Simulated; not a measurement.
# SnP: relaxation and properties

The task, for SnP: find the equilibrium cell, see whether it has a gap, which orbitals make up the states near it and how charge is shared, compare with the cell as listed and measure the bulk modulus from energies at several volumes.

Method: DFT PBE, scalar-relativistic, plane waves, PAW.

## (1) The starting structure

The structure is cubic, space group Fm-3m (No. 225). Conventional cell: a = 5.559 Å, b = 5.559 Å, c = 5.559 Å, α = 90.00°, β = 90.00°, γ = 90.00°. Sn (site symmetry m-3m) is surrounded by 6 P at 2.78 Å. Around P (site symmetry m-3m) lie 6 Sn at 2.78 Å.

As a file:

```
CELL_PARAMETERS angstrom
0.00000 2.77934 2.77934
2.77934 0.00000 2.77934
2.77934 2.77934 0.00000
ATOMIC_POSITIONS crystal
Sn 0.50000 0.50000 0.50000
P 0.00000 0.00000 0.00000
```

Source of the structure: the Materials Project (structure only).

## (2) A first look at the start

Contents of input.yaml:

```yaml
crystal:
  lattice:
    - [0.0, 2.7793363473, 2.7793363473]
    - [2.7793363473, 0.0, 2.7793363473]
    - [2.7793363473, 2.7793363473, 0.0]
  atoms:
    - { symbol: Sn, position: [0.5, 0.5, 0.5] }
    - { symbol: P, position: [0.0, 0.0, 0.0] }
basis:
  ecutwfc: 420
kpoints:
  mp_grid: { grid: [6, 6, 6] }
hamiltonian:
  xc: pbe
scf:
  occupations: { method: gaussian, width: 0.1 }
output:
  forces: true
  stress: true
  eigenvalues: true
```

Started as:

```bash
$ dft run input.yaml --threads 1 --pin off --max-ram 2560MiB --backend cpu --events-out ev --progress --plain --runs-dir out
```

Log (excerpt; [...] marks lines left out):

```text
Warning: RAYON_NUM_THREADS=1 ignored (pool sized by the plan → 1); use --threads N
[...]
Pseudopotentials: kind: paw
Pseudopotential: Sn, paw, valence charge 14, recommended cutoff 420 eV (normal), Sn.paw
Pseudopotential: P, paw, valence charge 5, recommended cutoff 420 eV (normal), P.paw
Functional definition: PBE
[...]
Crystal: 2 atoms, lattice volume = 42.939 Å³
Basis set: ecut = 420 eV, 869 PW (Γ), exchange–correlation on 54×54×54 points (8 copies of the dense FFT grid, shifted against one another)
Bands: 14, of which v1, the nominal top of the filled ones, is band 10 counted from 1 (9 counted from 0)
Symmetry: 48 space group operations
Space group: Fm-3m (ITA 225), of the structure as read, at distance tolerance 3.5e-5 Å
[...]
SCF converged after 6 iterations
Free energy (F): -6779.891636 eV
[...]
E sigma→0 (E₀):  -6779.890045 eV
Entropy (-TS):   -0.003182 eV (-1.591 meV/atom)
Fermi energy:    9.975610 eV
[...]
--- Forces (eV/Å), atoms counted from 1 ---
  atom   1  Sn     0.00000000    -0.00000000     0.00000000
  atom   2  P     -0.00000000     0.00000000     0.00000000
[...]
--- Stress (GPa, compression-positive) ---
        1.072712      -0.000000       0.000000
        0.000000       1.072712       0.000000
       -0.000000      -0.000000       1.072712
  P = ⅓ Tr σ = 1.0727 GPa (10.727 kbar)
--- Band table (eV; the first three rows and the last of 16) ---
  k-point 0: bands = ["-11.2640", "-11.2640", "-11.2576", "-11.2576", "-11.2576", "-2.8893", "8.5078", "8.9780", "8.9780", "8.9780", "16.0301", "16.0301", "16.0301", "16.2971"]
[...]
```

It took 1 s on 1 thread of an Arm CPU, shared host; peak memory 0.27 GiB.

From the probe: pressure 1.1 GPa, largest force 0.00 eV/Å, gap on this mesh none (metal). The gap decides the next run's mesh: 14×14×14 points.

## (3) Full relaxation

input.yaml: that of step 2 with these lines changed.

```diff
@@ -11,3 +11,3 @@
 kpoints:
-  mp_grid: { grid: [6, 6, 6] }
+  mp_grid: { grid: [14, 14, 14] }
 hamiltonian:
@@ -20 +20,6 @@
   eigenvalues: true
+relax:
+  adjacent_minimum: "off"
+  f_tol: 0.005
+  max_steps: 80
+  cell: { stress_tol: 0.05 }
```

Started as:

```bash
$ dft run input.yaml --threads 1 --pin off --max-ram 2560MiB --backend cpu --events-out ev --progress --plain --runs-dir out
```

Log:

```text
Warning: RAYON_NUM_THREADS=1 ignored (pool sized by the plan → 1); use --threads N
Engine: dft, aarch64-unknown-linux-gnu
[... 4 set-up lines as earlier in the session ...]
  parameter kappa = 0.804
  parameter beta = 0.06672455060314922
  exchange = pbe_x(kappa = kappa, mu = beta*pi^2/3)
  correlation = pbe_c(beta = beta)
Crystal: 2 atoms, lattice volume = 42.939 Å³
Basis set: ecut = 420 eV, 869 PW (Γ), exchange–correlation on 54×54×54 points (8 copies of the dense FFT grid, shifted against one another)
Bands: 14, of which v1, the nominal top of the filled ones, is band 10 counted from 1 (9 counted from 0)
[... 2 set-up lines as earlier in the session ...]
k-points: 104 of 2744
Non-local potential: Sn, projectors of the file, l = 0: 2, l = 1: 2, l = 2: 2, l = 3: 2
Non-local potential: P, projectors of the file, l = 0: 2, l = 1: 2, l = 2: 2
PAW form: soft (Blöchl's): semilocal exchange-correlation on the pseudo side does not see the compensation charge
PAW one-centre angular grid: Sn, 590 points (default); XC on 64 Gauss nodes
PAW one-centre angular grid: P, 110 points (default); XC on 64 Gauss nodes
Initial density: superposition of atomic densities (neutral atoms: chi_scale 0, normalization atom), corrected by the library's trained network
Initial wavefunctions: pseudopotential atomic-orbital guess
Functional: x = pbe(κ = 0.804, μ = 0.2195149727645171), c = pbe(β = 0.06672455060314922)
SCF iter   1: F=—  HF=-6779.932025 eV  |F-HF|=—  |Δ(HF+E_count)|=         —  Δρ=1.22e-3  dr2=1.01e-3  ethr=1.77e-3  ⟨swp⟩=5.8  Hψ=8818  notcnv=0
preconditioner: auto → none  [insulator: Δε(μ)=0.155 eV  Ē_g=18.432 eV  σ=0.100 eV  W_gap=0.67  n_scr=14 (ndim 8)  ℏωp=24.7 eV  f_vac=0.000  D(μ)=0.37/eV (n_scr^D=0)  ε∞_Penn≈2.8]
SCF iter   2: F=—  HF=-6779.931241 eV  |F-HF|=—  |Δ(HF+E_count)|=   7.84e-4  Δρ=7.23e-4  dr2=2.70e-4  ethr=5.33e-6  ⟨swp⟩=2.6  Hψ=3379  notcnv=0  defer=3
SCF iter   3: F=—  HF=-6779.931202 eV  |F-HF|=—  |Δ(HF+E_count)|=   3.97e-5  Δρ=2.48e-4  dr2=3.81e-5  ethr=1.42e-6  ⟨swp⟩=2.3  Hψ=2400  notcnv=0  defer=4
SCF iter   4: F=—  HF=-6779.931207 eV  |F-HF|=—  |Δ(HF+E_count)|=   5.54e-6  Δρ=1.17e-4  dr2=3.97e-6  ethr=2.00e-7  ⟨swp⟩=2.0  Hψ=1851  notcnv=0  defer=4
SCF iter   5: F=—  HF=-6779.931205 eV  |F-HF|=—  |Δ(HF+E_count)|=   1.83e-6  Δρ=2.35e-5  dr2=1.93e-7  ethr=2.09e-8  ⟨swp⟩=2.0  Hψ=2411  notcnv=0  defer=4
SCF iter   6: F=-6779.931205 eV  HF=-6779.931205 eV  |F-HF|=3.42e-9  |Δ(HF+E_count)|=   1.02e-7  Δρ=3.40e-6  dr2=3.27e-9  ethr=5.26e-10  ⟨swp⟩=7.8  Hψ=7184  notcnv=0
SCF 1 converged in 6 iterations: F = -6779.931205 eV  dr2 = 3.27e-9
relax step   1: F+E_penalty+E_count = -6779.93120517 eV  Δ(F+E_penalty+E_count) = +0.000e0 eV  max|allowed force component| = 2.794e-29 eV/Å  Δτ_max = 0.0000 Å  P = +1.310 GPa  Ω = 42.939 Å³  (6 SCF iters, dr2 threshold 1.00e-7 eV, accepted)
Crystal: 2 atoms, lattice volume = 44.273 Å³
Basis set: ecut = 420 eV, 893 PW (Γ), exchange–correlation on 54×54×54 points (8 copies of the dense FFT grid, shifted against one another)
Initial density: handed on by an earlier stage of this run
Initial wavefunctions: those handed on with the density
iter 1 solved again at ethr=4.44e-6 eV; its pass at ethr=3.10e-3 eV (dr2=8.43e-4 eV) is discarded
SCF iter   1: F=—  HF=-6779.932132 eV  |F-HF|=—  |Δ(HF+E_count)|=         —  Δρ=1.12e-3  dr2=8.40e-4  ethr=4.44e-6  ⟨swp⟩=2.0  Hψ=10734  notcnv=0
preconditioner: auto → none  [insulator: Δε(μ)=0.124 eV  Ē_g=18.290 eV  σ=0.100 eV  W_gap=0.58  n_scr=14 (ndim 8)  ℏωp=24.3 eV  f_vac=0.000  D(μ)=0.39/eV (n_scr^D=0)  ε∞_Penn≈2.8]
SCF iter   2: F=—  HF=-6779.932026 eV  |F-HF|=—  |Δ(HF+E_count)|=   1.06e-4  Δρ=5.45e-4  dr2=1.90e-4  ethr=4.42e-6  ⟨swp⟩=1.1  Hψ=1468  notcnv=0
SCF iter   3: F=—  HF=-6779.932021 eV  |F-HF|=—  |Δ(HF+E_count)|=   5.54e-6  Δρ=6.09e-5  dr2=1.41e-6  ethr=1.00e-6  ⟨swp⟩=2.0  Hψ=1896  notcnv=0
SCF iter   4: F=—  HF=-6779.932021 eV  |F-HF|=—  |Δ(HF+E_count)|=   6.22e-7  Δρ=2.46e-5  dr2=3.88e-7  ethr=7.43e-9  ⟨swp⟩=2.3  Hψ=2518  notcnv=0
iter 5 did not close the SCF: its close was put off for the readings that it lacked (scf_convergence_deferred on its scf_iter line)
SCF iter   5: F=-6779.932021 eV  HF=-6779.932021 eV  |F-HF|=1.21e-8  |Δ(HF+E_count)|=   1.73e-7  Δρ=4.64e-6  dr2=1.53e-8  ethr=2.04e-9  ⟨swp⟩=2.0  Hψ=2427  notcnv=0
SCF iter   6: F=-6779.932021 eV  HF=-6779.932021 eV  |F-HF|=1.55e-10  |Δ(HF+E_count)|=   5.64e-9  Δρ=8.02e-7  dr2=1.22e-10  ethr=8.04e-11  ⟨swp⟩=3.6  Hψ=6089  notcnv=0
SCF 2 converged in 6 iterations: F = -6779.932021 eV  dr2 = 1.22e-10
relax step   2: F+E_penalty+E_count = -6779.93202125 eV  Δ(F+E_penalty+E_count) = -8.161e-4 eV  max|allowed force component| = 1.596e-29 eV/Å  Δτ_max = 0.0000 Å  P = -0.958 GPa  Ω = 44.273 Å³  energy of the carried Pulay correction = -3.563e-4 eV  (6 SCF iters, dr2 threshold 2.00e-7 eV, accepted)
Crystal: 2 atoms, lattice volume = 43.700 Å³
iter 1 solved again at ethr=6.18e-7 eV; its pass at ethr=3.10e-3 eV (dr2=1.17e-4 eV) is discarded
SCF iter   1: F=—  HF=-6779.933990 eV  |F-HF|=—  |Δ(HF+E_count)|=         —  Δρ=4.68e-4  dr2=1.42e-4  ethr=6.18e-7  ⟨swp⟩=3.0  Hψ=10486  notcnv=0
preconditioner: auto → none  [insulator: Δε(μ)=0.137 eV  Ē_g=18.338 eV  σ=0.100 eV  W_gap=0.63  n_scr=14 (ndim 8)  ℏωp=24.5 eV  f_vac=0.000  D(μ)=0.38/eV (n_scr^D=0)  ε∞_Penn≈2.8]
SCF iter   2: F=—  HF=-6779.933972 eV  |F-HF|=—  |Δ(HF+E_count)|=   1.80e-5  Δρ=2.26e-4  dr2=3.11e-5  ethr=6.18e-7  ⟨swp⟩=1.0  Hψ=1468  notcnv=0
iter 3 did not close the SCF: its close was put off for the readings that it lacked (scf_convergence_deferred on its scf_iter line)
SCF iter   3: F=-6779.933971 eV  HF=-6779.933971 eV  |F-HF|=5.35e-8  |Δ(HF+E_count)|=   1.50e-6  Δρ=2.09e-5  dr2=1.31e-7  ethr=1.64e-7  ⟨swp⟩=2.0  Hψ=1873  notcnv=0
iter 4 did not close the SCF: its close was put off for the readings that it lacked (scf_convergence_deferred on its scf_iter line)
SCF iter   4: F=-6779.933971 eV  HF=-6779.933971 eV  |F-HF|=2.85e-8  |Δ(HF+E_count)|=   1.12e-7  Δρ=6.57e-6  dr2=2.45e-8  ethr=6.90e-10  ⟨swp⟩=2.2  Hψ=2479  notcnv=0
iter 5 did not close the SCF: its close was put off for the readings that it lacked (scf_convergence_deferred on its scf_iter line)
SCF iter   5: F=-6779.933971 eV  HF=-6779.933971 eV  |F-HF|=2.53e-10  |Δ(HF+E_count)|=   1.20e-8  Δρ=9.89e-7  dr2=5.53e-10  ethr=1.29e-10  ⟨swp⟩=2.0  Hψ=2437  notcnv=0
SCF iter   6: F=-6779.933971 eV  HF=-6779.933971 eV  |F-HF|=1.27e-11  |Δ(HF+E_count)|=  1.01e-10  Δρ=2.43e-7  dr2=1.12e-11  ethr=2.91e-12  ⟨swp⟩=3.0  Hψ=5602  notcnv=0
SCF 3 converged in 6 iterations: F = -6779.933971 eV  dr2 = 1.12e-11
relax step   3: F+E_penalty+E_count = -6779.93397104 eV  Δ(F+E_penalty+E_count) = -1.950e-3 eV  max|allowed force component| = 3.185e-29 eV/Å  Δτ_max = 0.0000 Å  P = -0.034 GPa  Ω = 43.700 Å³  energy of the carried Pulay correction = -2.044e-4 eV  (6 SCF iters, dr2 threshold 2.00e-7 eV, accepted)
Initial wavefunctions: pseudopotential atomic-orbital guess (no wavefunctions were taken with the density)
iter 1 solved again at ethr=3.99e-7 eV; its pass at ethr=3.10e-3 eV (dr2=7.58e-5 eV) is discarded
SCF iter   1: F=—  HF=-6779.934186 eV  |F-HF|=—  |Δ(HF+E_count)|=         —  Δρ=1.98e-5  dr2=2.74e-8  ethr=3.99e-7  ⟨swp⟩=3.2  Hψ=12740  notcnv=0
eigensolver tolerance schedule: the retry pair's looser diagonalisation over-reported the residual by 2769.31 of it (diagonalisation noise at 0.55 of the residual, at the tolerance the schedule requests for it); recorded, not acted on — ethr = c·dr2/N_el stays at c = 1.0e-1
preconditioner: auto → none  [insulator: Δε(μ)=0.138 eV  Ē_g=18.341 eV  σ=0.100 eV  W_gap=0.63  n_scr=14 (ndim 8)  ℏωp=24.5 eV  f_vac=0.000  D(μ)=0.38/eV (n_scr^D=0)  ε∞_Penn≈2.8]
SCF iter   2: F=—  HF=-6779.934186 eV  |F-HF|=—  |Δ(HF+E_count)|=   5.16e-7  Δρ=8.75e-6  dr2=6.31e-9  ethr=1.44e-10  ⟨swp⟩=3.6  Hψ=3413  notcnv=0
SCF iter   3: F=—  HF=-6779.934186 eV  |F-HF|=—  |Δ(HF+E_count)|=   2.42e-8  Δρ=3.27e-6  dr2=6.25e-10  ethr=3.32e-11  ⟨swp⟩=2.2  Hψ=2152  notcnv=0
SCF iter   4: F=—  HF=-6779.934186 eV  |F-HF|=—  |Δ(HF+E_count)|=   4.28e-9  Δρ=2.72e-7  dr2=2.00e-11  ethr=3.29e-12  ⟨swp⟩=2.2  Hψ=2534  notcnv=0
iter 5 did not close the SCF: its close was put off for the readings that it lacked (scf_convergence_deferred on its scf_iter line)
SCF iter   5: F=-6779.934186 eV  HF=-6779.934186 eV  |F-HF|=3.64e-12  |Δ(HF+E_count)|=  1.91e-11  Δρ=3.82e-8  dr2=2.66e-13  ethr=1.00e-12  ⟨swp⟩=1.1  Hψ=1477  notcnv=0
SCF iter   6: F=-6779.934186 eV  HF=-6779.934186 eV  |F-HF|=0.00e0  |Δ(HF+E_count)|=  1.82e-12  Δρ=6.44e-9  dr2=1.36e-14  ethr=1.00e-12  ⟨swp⟩=5.7  Hψ=6773  notcnv=0
SCF 4 converged in 6 iterations: F = -6779.934186 eV  dr2 = 1.36e-14
relax step   4: F+E_penalty+E_count = -6779.93418631 eV  Δ(F+E_penalty+E_count) = -2.153e-4 eV  max|allowed force component| = 1.505e-29 eV/Å  Δτ_max = 0.0000 Å  P = -0.033 GPa  Ω = 43.700 Å³  stress off target by 3.26e-2 GPa  SCF on the basis re-selected at this cell (its energy is not comparable with the rows above)  (6 SCF iters)
basis re-selected at this cell: Δ(F+E_penalty+E_count) = -2.153e-4 eV, ΔP = +0.002 GPa vs the last step (what re-selecting the basis moved, of the pressure what is left beyond the Pulay correction that the steps carried, after the strain that the cell walked since its last selection, with what the two solves' SCF thresholds leave and, on support functions, any second-order correction that the steps lacked; it is no measure of the basis error at this ecutwfc). This SCF's stress stands 3.26e-2 GPa from its target on what of the cell is left free (relax.cell.stress_tol is 5.00e-2 GPa) and its largest allowed force component is 1.51e-29 eV/Å (relax.f_tol is 5.00e-3 eV/Å): within both
SCF converged after 6 iterations
Free energy (F): -6779.934186 eV
Harris-Foulkes:  -6779.934186 eV  (|F-HF|=0.00e0)
Internal energy: -6779.932274 eV  (E = F + TS)
E sigma→0 (E₀):  -6779.933230 eV
Entropy (-TS):   -0.001913 eV (-0.956 meV/atom)
Fermi energy:    10.025862 eV
--- Per-component energies (eV) ---
  E_band       = -73.050197
  E_kinetic    = 255.698463
  E_local      = -962.109599  (includes V_loc(G=0)·N_el)
  E_nonlocal   = 1.762897
  E_hartree    = 575.831891
  E_xc         = -443.594939
  E_vxc        = -156.313589  (∫ρ·V_xc dr)
  E_paw        = -4706.315886  (= ΣΔE_a)
  E_vpaw       = -363.752150  (= ΣTr[D̂ρ^β])
  E_aug_tail   = 0.000002  (compensation charges beyond the density's cutoff)
  E_ewald      = -1501.205103
  E_smearing   = -0.001913  (= −TS)
  E_closure    = 0.000000  (closes the sum)
  Σ components = -6779.934186   (vs F -6779.934186, Δ=0.00e0)
--- Forces (eV/Å), atoms counted from 1 ---
  atom   1  Sn     0.00000000    -0.00000000    -0.00000000
  atom   2  P     -0.00000000     0.00000000     0.00000000
  max |Σ_I F_I| component: 2.88e-29 eV/Å
--- Stress (GPa, compression-positive) ---
       -0.032616      -0.000000      -0.000000
       -0.000000      -0.032616      -0.000000
        0.000000       0.000000      -0.032616
  P = ⅓ Tr σ = -0.0326 GPa (-0.326 kbar)
--- Band table (eV; the first three rows and the last of 104) ---
  k-point 0: bands = ["-11.5279", "-11.5279", "-11.5227", "-11.5227", "-11.5227", "-3.0013", "8.1145", "8.7521", "8.7521", "8.7521", "15.7867", "15.7867", "15.7867", "15.9412"]
  k-point 1: bands = ["-11.5284", "-11.5284", "-11.5224", "-11.5215", "-11.5215", "-2.9357", "7.2776", "8.7573", "8.7573", "9.4689", "15.1717", "15.3090", "15.3090", "16.0256"]
  k-point 2: bands = ["-11.5304", "-11.5304", "-11.5218", "-11.5175", "-11.5175", "-2.7401", "6.1299", "8.7776", "8.7776", "10.2429", "14.3875", "14.3875", "14.4491", "16.3369"]
  k-point 103: bands = ["-11.5652", "-11.5231", "-11.5172", "-11.5042", "-11.4810", "0.2447", "3.0679", "4.8092", "5.3377", "10.3563", "12.9025", "15.0374", "16.3365", "18.7294"]
--- Relaxed structure (3 steps of the walk, 3 accepted, 1 SCFs on fresh bases) ---
  F+E_penalty+E_count = -6779.93418631 eV   max|allowed force component| = 1.505e-29 eV/Å   (the final SCF, on the basis selected at the relaxed cell)
  cell:  # Å, volume = 43.6995 Å³
    - [2.8024546180925747e-34, 2.79564618026843, 2.79564618026843]
    - [2.79564618026843, -1.0955049870725519e-33, 2.79564618026843]
    - [2.79564618026843, 2.79564618026843, -7.6430580493433856e-34]
  atoms:
    - { symbol: Sn, position: [0.5, 0.5, 0.5] }
    - { symbol: P, position: [-1.353410113953553e-36, 1.4436374548879038e-36, 1.263182773021828e-36] }
```

It took 19 s on 1 thread of an Arm CPU, shared host; peak memory 0.36 GiB.

Step by step:

| step | energy from step 1 (eV/cell) | largest force component (eV/Å) | pressure (GPa) | volume (Å³) |
| --- | --- | --- | --- | --- |
| 1 | 0.0000 | 0.0000 | 1.31 | 42.94 |
| 2 | -0.0008 | 0.0000 | -0.96 | 44.27 |
| 3 | -0.0028 | 0.0000 | -0.03 | 43.70 |
| 4 | -0.0030 | 0.0000 | -0.03 | 43.70 |

Step 1 is the start. Step 4 repeats the geometry before it on a plane-wave basis chosen anew for that cell, so its energy need not be comparable with the rows above.

Lengths and angles in the start's conventional setting:

|  | before | after | change |
| --- | --- | --- | --- |
| a (Å) | 5.559 | 5.591 | +0.6 % |
| b (Å) | 5.559 | 5.591 | +0.6 % |
| c (Å) | 5.559 | 5.591 | +0.6 % |
| volume (Å³/atom) | 21.47 | 21.85 | +1.8 % |
| shortest distance (Å) | 2.779 | 2.796 | +0.6 % |
| space group (0.01 Å) | Fm-3m | Fm-3m | same |

The run keeps the 48 symmetry operations of the start, so it could not have lowered the symmetry.

[end of part 1 of 3]

Hardware used for the timed run behind this: one thread of Intel Xeon Platinum 8259CL (Skylake/Cascade Lake). The machine was shared with other jobs. The program was a development build.
